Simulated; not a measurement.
Write the native input for the program that does the following.

```yaml
Task: single point
Functional: PBE
Potentials_or_basis: built-in PAW
Cutoff: "420 eV (not typed: the program's choice for these potentials)"
k_mesh: 10 × 10 × 6
Occupations: fermi-dirac, width 0.05 eV
Spin: no spin polarisation
```

Nb2N:

```
Nb N
1.0
     3.15742    0.00000    0.00000
    -1.57871    2.73441    0.00000
     0.00000    0.00000    4.85669
Nb N
2 1
Direct
  0.33333 0.66667 0.74758
  0.66667 0.33333 0.25242
  0.00000 0.00000 0.50000
```

The cell comes from a database or a generator and needn't be the stable form of this composition.

These files were run (other wordings do the same):

input.yaml

```yaml
crystal:
  lattice:
    - [3.1574200603, 0.0, 0.0]
    - [-1.5787100301, 2.7344059826, 0.0]
    - [0.0, 0.0, 4.856693]
  atoms:
    - { symbol: Nb, position: [0.3333333333, 0.6666666667, 0.74758] }
    - { symbol: Nb, position: [0.6666666667, 0.3333333333, 0.25242] }
    - { symbol: "N", position: [0.0, 0.0, 0.5] }
hamiltonian:
  xc: pbe
  pseudopotentials: { kind: paw }
kpoints:
  mp_grid: { grid: [10, 10, 6] }
scf:
  occupations: { method: fermi_dirac, width: 0.05 }
output:
  forces: true
  stress: true
  eigenvalues: true
  write_density: true
  write_potential: true
  elf: true
  volumetric_format: npy
```

Potentials or basis: built-in PAW.

Launch:

```console
$ dft run input.yaml --threads 2 --pin off --max-ram 5632MiB --backend cpu --events-out ev --progress --plain --runs-dir out
```

It gave:

| Item | Value |
| --- | --- |
| Pressure | -3.4 GPa |
| Largest force | 0.237 eV/Å |
| Band gap on the k mesh | none (metal or under the smearing width) |

Run time: 1.7 s on 2 threads of Arm Neoverse V2, on a shared host, peak memory 0.34 GiB.
